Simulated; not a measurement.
# What moves the pressure of HfOs?

```xyz
2
Lattice="3.2435 0.0000 0.0000 0.0000 3.2435 0.0000 0.0000 0.0000 3.2435" Properties=species:S:1:pos:R:3 pbc="T T T"
Hf    0.0000    0.0000    0.0000
Os    1.6217    1.6217    1.6217
```

Atom numbers follow the list: Hf1, Os2.

Structure from Materials Project entry mp-11452 (possibly hypothetical), not relaxed further.

All numbers below come from an electronic-structure code, DFT, PBE, all-electron LAPW, scalar-relativistic.

Settings: a Γ-centred 10×10×10 k mesh, Fermi–Dirac smearing of 0.08 eV, basis error target 0.25 meV/atom, no spin polarisation.

Spin–orbit coupling is off unless a change turns it on.

In this reference run the pressure is 3.4 GPa (positive in compression). Each change below is made alone, on the same k mesh, with fractional coordinates held unless an atom is moved; x, y and z are the Cartesian axes.

(1) One change shifts the pressure by -3.4 GPa. Which?
A. volume scaled by 0.98
B. spin-orbit coupling on
C. volume scaled by 1.02
D. no relativity
E. functional pbesol
F. functional r2scan

## Answers

(1) F. The others give: volume scaled by 1.02, -4.4 GPa; no relativity, +16.3 GPa; spin-orbit coupling on, +0.1 GPa; functional pbesol, -7.8 GPa; volume scaled by 0.98, +4.9 GPa.

Time and hardware: 7 timed runs behind this (inputs of 2 atoms) needed 31 s to 8.9 min of wall time each (median 51 s), on one thread (processor not recorded). The program was a development build.
